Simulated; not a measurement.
Which YAML input does this script hand to the engine? (the DFT code, driven from Python)

`relax_ths.py`:
```python
import dft as az
from ase import Atoms
from ase.data import atomic_numbers
from ase.io import write
import numpy as np
import spglib


def main() -> None:
    structure = (
        az.Lattice.of((0.0, 2.841, 2.841), (2.841, 0.0, 2.841), (2.841, 2.841, 0.0))
        .atom("Th", (0.0, 0.0, 0.0))
        .atom("S", (0.5, 0.5, 0.5))
    )

    model = structure.move(1, to=(0.49472, 0.515839, 0.49472)).fix(0).calculation()
    model = model.functional("pbesol").basis(470)
    model = model.kpoints(6)
    model = model.occupations(az.OccupationsMethod.COLD, width=0.1)
    model = model.relax()
    steps = []


    def follow(event):
        if event["event"] != "relax_step":
            return
        row = event["data"]
        steps.append(row)
        print(f"step {row['step']:3d}  E = {row['lagrangian_ev']:.5f} eV  largest force component = {row['allowed_force_max_ev_ang']:.4f} eV/A")


    result = model.session().plan(threads=1).execute(on_event=follow)
    r = result.report

    first, last = steps[0], steps[-1]
    symbols = [site.symbol for site in result.lattice.sites]
    print(f"energy gained {first['lagrangian_ev'] - last['lagrangian_ev']:.4f} eV in {len(steps) - 1} steps")

    relaxed = Atoms(symbols, positions=[site.position_ang for site in result.lattice.sites], cell=result.lattice.cell_ang, pbc=True)
    write("relaxed.cif", relaxed, format="cif")

    fractions = [site.position_frac for site in result.lattice.sites]
    numbers = [atomic_numbers[s] for s in symbols]
    for tolerance in (1e-3, 1e-2, 1e-1):
        print(f"space group at {tolerance} A:", spglib.get_spacegroup((result.lattice.cell_ang, fractions, numbers), symprec=tolerance))

    moved = np.linalg.norm(np.array(last["positions_ang"]) - np.array(first["positions_ang"]), axis=1)
    print("displacement by atom (A):", " ".join(f"{s}:{d:.3f}" for s, d in zip(symbols, moved)))

    print(f"free energy      {r['free_energy_ev']:.5f} eV")
    print(f"per atom         {r['free_energy_ev'] / len(result.lattice.sites):.5f} eV")
    print(f"SCF iterations   {r['n_iterations']}  (converged: {r['converged']})")


if __name__ == "__main__":
    main()
```

```console
$ python relax_ths.py
DeckWarning: the atoms were moved onto the symmetric positions of the space group found under crystal.symmetry.tolerance 1.0e-5 (fractional; no operation is sought that the atoms, as they stand in a round, miss by more than twice it, and no atom is moved by [...]
step   1  E = -13944.86313 eV  largest force component = 0.2393 eV/A
step   2  E = -13944.84533 eV  largest force component = 0.3876 eV/A
step   3  E = -13944.87392 eV  largest force component = 0.0012 eV/A
energy gained 0.0108 eV in 2 steps
space group at 0.001 A: Fm-3m (225)
space group at 0.01 A: Fm-3m (225)
space group at 0.1 A: Fm-3m (225)
displacement by atom (A): Th:0.000 S:0.052
free energy      -13944.87392 eV
per atom         -6972.43696 eV
SCF iterations   5  (converged: True)
```
(Warnings from the package without file and line, shortened.)

`input.yaml`:
```yaml
crystal:
  lattice:
    - [0.0, 2.841, 2.841]
    - [2.841, 0.0, 2.841]
    - [2.841, 2.841, 0.0]
  atoms:
    - { symbol: Th, position: [0.0, 0.0, 0.0] }
    - { symbol: S, position: [0.49472, 0.515839, 0.49472] }
basis:
  ecutwfc: 470.0
kpoints:
  mp_grid: { grid: [6, 6, 6] }
hamiltonian:
  xc: pbesol
scf:
  occupations: { method: cold, width: 0.1 }
relax:
  constraints: [{ site: 0, fix: xyz }]
```

The program run on that file:
```console
$ dft run input.yaml --threads 1 --pin off --max-ram 3072MiB --backend cpu --events-out ev --progress --plain --runs-dir out
Warning: the atoms were moved onto the symmetric positions of the space group found under crystal.symmetry.tolerance 1.0e-5 (fractional; no operation is sought that the atoms, as they stand in a round, miss by more than twice it, and no atom is moved by as much as it), and the run uses the moved positions. Before a round's move an operation carried an atom to 2.01e-6 Å from where it should land, [...]
Engine: dft, x86_64-unknown-linux-gnu
Pseudopotentials: kind: paw
Pseudopotential: Th, paw, valence charge 12, recommended cutoff 420 eV (normal), Th.paw
Pseudopotential: S, paw, valence charge 6, recommended cutoff 420 eV (normal), S.paw
Functional definition: PBEsol
  exchange = pbesol_x
  correlation = pbesol_c
Crystal: 2 atoms, lattice volume = 45.861 Å³
Basis set: ecut = 470 eV, 1067 PW (Γ), exchange–correlation on 60×60×60 points (8 copies of the dense FFT grid, shifted against one another)
Bands: 13, of which v1, the nominal top of the filled ones, is band 9 counted from 1 (8 counted from 0)
Symmetry: 6 space group operations
Space group: R3m (ITA 160), of the structure as read, at distance tolerance 3.6e-5 Å
k-points: 32 of 216 (time reversal used)
Non-local potential: Th, projectors of the file, l = 0: 3, l = 1: 2, l = 2: 2, l = 3: 3
Non-local potential: S, projectors of the file, l = 0: 2, l = 1: 2, l = 2: 2
PAW form: soft (Blöchl's): semilocal exchange-correlation on the pseudo side does not see the compensation charge
PAW frozen core: Th, regenerated for the run's functional, and the local potential with it (the file was generated under x = pbe(κ = 0.804, μ = 0.2195149727645171), c = pbe(β = 0.06672455060314922))
PAW frozen core: S, regenerated for the run's functional, and the local potential with it (the file was generated under x = pbe(κ = 0.804, μ = 0.2195149727645171), c = pbe(β = 0.06672455060314922))
PAW one-centre angular grid: Th, 590 points (default); XC on 64 Gauss nodes
PAW one-centre angular grid: S, 110 points (default); XC on 64 Gauss nodes
Initial density: superposition of atomic densities (neutral atoms: chi_scale 0, normalization atom), corrected by the library's trained network
Initial wavefunctions: pseudopotential atomic-orbital guess
Functional: x = pbesol(κ = 0.804, μ = 0.12345679012345678), c = pbesol(β = 0.046)
SCF iter   1: F=—  HF=-13944.864918 eV  |F-HF|=—  |Δ(HF+E_count)|=         —  Δρ=3.56e-3  dr2=6.56e-3  ethr=1.77e-3  ⟨swp⟩=4.7  Hψ=2129  notcnv=0
preconditioner: auto → Kerker (q_TF=auto, 2.335 Å⁻¹)  [metal: Δε(μ)=0.053 eV  Ē_g=11.888 eV  σ=0.100 eV  W_gap=0.38  n_scr=14 (ndim 8)  ℏωp=21.9 eV  f_vac=0.000  D(μ)=3.91/eV (n_scr^D=58)]
SCF iter   2: F=—  HF=-13944.863148 eV  |F-HF|=—  |Δ(HF+E_count)|=   1.77e-3  S|Δr|=    0.00e0  Δρ=1.87e-3  dr2=1.29e-3  ethr=3.65e-5  ⟨swp⟩=2.2  Hψ=951  notcnv=0
SCF iter   3: F=—  HF=-13944.863134 eV  |F-HF|=—  |Δ(HF+E_count)|=   1.39e-5  S|Δr|=    0.00e0  Δρ=3.50e-4  dr2=4.45e-5  ethr=7.15e-6  ⟨swp⟩=2.0  Hψ=525  notcnv=0
SCF iter   4: F=—  HF=-13944.863133 eV  |F-HF|=—  |Δ(HF+E_count)|=   1.63e-6  S|Δr|=    0.00e0  Δρ=9.36e-5  dr2=3.72e-6  ethr=2.47e-7  ⟨swp⟩=2.4  Hψ=616  notcnv=0
SCF iter   5: F=-13944.863133 eV  HF=-13944.863133 eV  |F-HF|=1.19e-8  |Δ(HF+E_count)|=   1.93e-8  S|Δr|=    0.00e0  Δρ=2.10e-5  dr2=1.74e-7  ethr=1.39e-8  ⟨swp⟩=4.2  Hψ=1429  notcnv=0
SCF 1 converged in 5 iterations: F = -13944.863133 eV  dr2 = 1.74e-7
  greatest PAW one-centre occupation: 0.978 electrons in one spin orbital (limit 2), on the Th atom at site 0 (counted from 0), in its partial waves of l = 0
relax step   1: F+E_penalty+E_count = -13944.86313265 eV  Δ(F+E_penalty+E_count) = +0.000e0 eV  max|allowed force component| = 2.393e-1 eV/Å  Δτ_max = 0.0000 Å  (5 SCF iters, dr2 threshold 2.50e-6 eV, accepted)
Initial density: handed on by an earlier stage of this run
Initial wavefunctions: those handed on with the density
iter 1 solved again at ethr=6.50e-5 eV; its pass at ethr=3.10e-3 eV (dr2=1.17e-2 eV) is discarded
SCF iter   1: F=—  HF=-13944.848059 eV  |F-HF|=—  |Δ(HF+E_count)|=         —  Δρ=4.95e-3  dr2=1.19e-2  ethr=6.50e-5  ⟨swp⟩=1.1  Hψ=2394  notcnv=0  defer=2
preconditioner: auto → Kerker (q_TF=auto, 2.335 Å⁻¹)  [metal: Δε(μ)=0.028 eV  Ē_g=11.912 eV  σ=0.100 eV  W_gap=0.20  n_scr=14 (ndim 8)  ℏωp=21.9 eV  f_vac=0.000  D(μ)=3.84/eV (n_scr^D=58)]
SCF iter   2: F=—  HF=-13944.846298 eV  |F-HF|=—  |Δ(HF+E_count)|=   1.76e-3  S|Δr|=    0.00e0  Δρ=3.04e-3  dr2=4.52e-3  ethr=6.50e-5  ⟨swp⟩=1.0  Hψ=414  notcnv=0  defer=2
SCF iter   3: F=—  HF=-13944.845332 eV  |F-HF|=—  |Δ(HF+E_count)|=   9.66e-4  S|Δr|=    0.00e0  Δρ=2.86e-4  dr2=2.35e-5  ethr=2.51e-5  ⟨swp⟩=2.6  Hψ=653  notcnv=0  defer=2
SCF iter   4: F=—  HF=-13944.845335 eV  |F-HF|=—  |Δ(HF+E_count)|=   2.57e-6  S|Δr|=    0.00e0  Δρ=3.86e-5  dr2=4.95e-7  ethr=1.99e-8  ⟨swp⟩=5.0  Hψ=1622  notcnv=0
SCF iter   5: F=-13944.845335 eV  HF=-13944.845335 eV  |F-HF|=1.57e-9  |Δ(HF+E_count)|=   4.06e-8  S|Δr|=    0.00e0  Δρ=7.54e-6  dr2=2.03e-8  ethr=2.75e-9  ⟨swp⟩=2.0  Hψ=1351  notcnv=0
SCF 2 converged in 5 iterations: F = -13944.845335 eV  dr2 = 2.03e-8
relax step   2: F+E_penalty+E_count = -13944.84533484 eV  Δ(F+E_penalty+E_count) = +1.780e-2 eV  max|allowed force component| = 3.876e-1 eV/Å  Δτ_max = 0.1367 Å  (5 SCF iters, dr2 threshold 3.58e-6 eV, rejected (line search))
SCF iter   1: F=—  HF=-13944.875079 eV  |F-HF|=—  |Δ(HF+E_count)|=         —  Δρ=3.09e-3  dr2=4.67e-3  ethr=2.56e-4  ⟨swp⟩=4.0  Hψ=1570  notcnv=0  defer=2
preconditioner: auto → Kerker (q_TF=auto, 2.335 Å⁻¹)  [metal: Δε(μ)=0.061 eV  Ē_g=11.914 eV  σ=0.100 eV  W_gap=0.43  n_scr=14 (ndim 8)  ℏωp=21.9 eV  f_vac=0.000  D(μ)=3.97/eV (n_scr^D=58)]
SCF iter   2: F=—  HF=-13944.874293 eV  |F-HF|=—  |Δ(HF+E_count)|=   7.86e-4  S|Δr|=    0.00e0  Δρ=1.90e-3  dr2=1.75e-3  ethr=2.59e-5  ⟨swp⟩=1.0  Hψ=672  notcnv=0  defer=2
SCF iter   3: F=—  HF=-13944.873917 eV  |F-HF|=—  |Δ(HF+E_count)|=   3.76e-4  S|Δr|=    0.00e0  Δρ=1.84e-4  dr2=1.11e-5  ethr=9.74e-6  ⟨swp⟩=2.6  Hψ=642  notcnv=0  defer=2
SCF iter   4: F=—  HF=-13944.873921 eV  |F-HF|=—  |Δ(HF+E_count)|=   4.46e-6  S|Δr|=    0.00e0  Δρ=3.62e-5  dr2=4.38e-7  ethr=6.14e-8  ⟨swp⟩=2.5  Hψ=693  notcnv=0  defer=2
SCF iter   5: F=-13944.873921 eV  HF=-13944.873921 eV  |F-HF|=3.75e-10  |Δ(HF+E_count)|=   1.01e-9  S|Δr|=    0.00e0  Δρ=6.80e-6  dr2=1.72e-8  ethr=5.56e-10  ⟨swp⟩=5.0  Hψ=1556  notcnv=0
SCF 3 converged in 5 iterations: F = -13944.873921 eV  dr2 = 1.72e-8
relax step   3: F+E_penalty+E_count = -13944.87392123 eV  Δ(F+E_penalty+E_count) = -1.079e-2 eV  max|allowed force component| = 1.179e-3 eV/Å  Δτ_max = 0.0517 Å  (5 SCF iters, accepted)
SCF converged after 5 iterations
Stability not checked: this state was not tested for a lower state beside it, because cold or Methfessel-Paxton smearing, or corrected tetrahedra, fill the levels in a way that the test cannot read (fill_not_monotonic; see scf.lower_state_search)
Free energy (F): -13944.873921 eV
Harris-Foulkes:  -13944.873921 eV  (|F-HF|=3.75e-10)
Internal energy: -13944.869432 eV  (E = F + TS)
E sigma→0 (E₀):  -13944.872425 eV
Entropy (-TS):   -0.004489 eV (-2.245 meV/atom)
Fermi energy:    14.874452 eV
--- Per-component energies (eV) ---
  E_band       = 22.037122
  E_kinetic    = 337.395119
  E_local      = -385.272155  (includes V_loc(G=0)·N_el)
  E_nonlocal   = 189.805177
  E_hartree    = 100.999921
  E_xc         = -484.216068
  E_vxc        = -268.115655  (∫ρ·V_xc dr)
  E_paw        = -12459.211508  (= ΣΔE_a)
  E_vpaw       = -53.775682  (= ΣTr[D̂ρ^β])
  E_aug_tail   = 0.000001  (compensation charges beyond the density's cutoff)
  E_ewald      = -1244.569198
  E_core_change = 0.199278  (= ΣΔE_core)
  E_smearing   = -0.004489  (= −TS)
  E_closure    = 0.000000  (closes the sum)
  Σ components = -13944.873921   (vs F -13944.873921, Δ=0.00e0)
--- Forces (eV/Å), atoms counted from 1 ---
  atom   1  Th     0.00116267    -0.00116267     0.00116267
  atom   2  S     -0.00117946     0.00117946    -0.00117946
  max |Σ_I F_I| component: 1.68e-5 eV/Å
--- Relaxed structure (3 steps of the walk, 2 accepted, 0 SCFs on fresh bases) ---
  F+E_penalty+E_count = -13944.87392123 eV   max|allowed force component| = 1.179e-3 eV/Å
  atoms:
    - { symbol: Th, position: [2.775557561562892e-17, 0.0, 2.7755575615628926e-17] }
    - { symbol: S, position: [0.49997382213357333, 0.5000785335992802, 0.4999738221335732] }
```

Reading the output:
- Absolute energies stand on the zero of these potentials, so only differences at equal settings mean something.
- The mesh is modest for a metal, so energies can be off by several to tens of meV an atom and pressures by half a GPa or more; differences at equal mesh fare better.
- Energies along a relaxation are free energies. A last row that repeats the one before re-solves the same geometry more tightly.
- Spin-orbit coupling, which matters for elements this heavy, is left out.
- The structure is a deposited one; some such entries were measured under pressure or heat, so a shift against it needn't be the functional's error alone.
- Hardware and time: 4.9 s on 1 thread of Intel(R) Xeon(R) 6975P-C (Granite Rapids), with other jobs on the host, peak memory 0.49 GiB.

(Lines on the test bed's own set-up are left out of the output.)
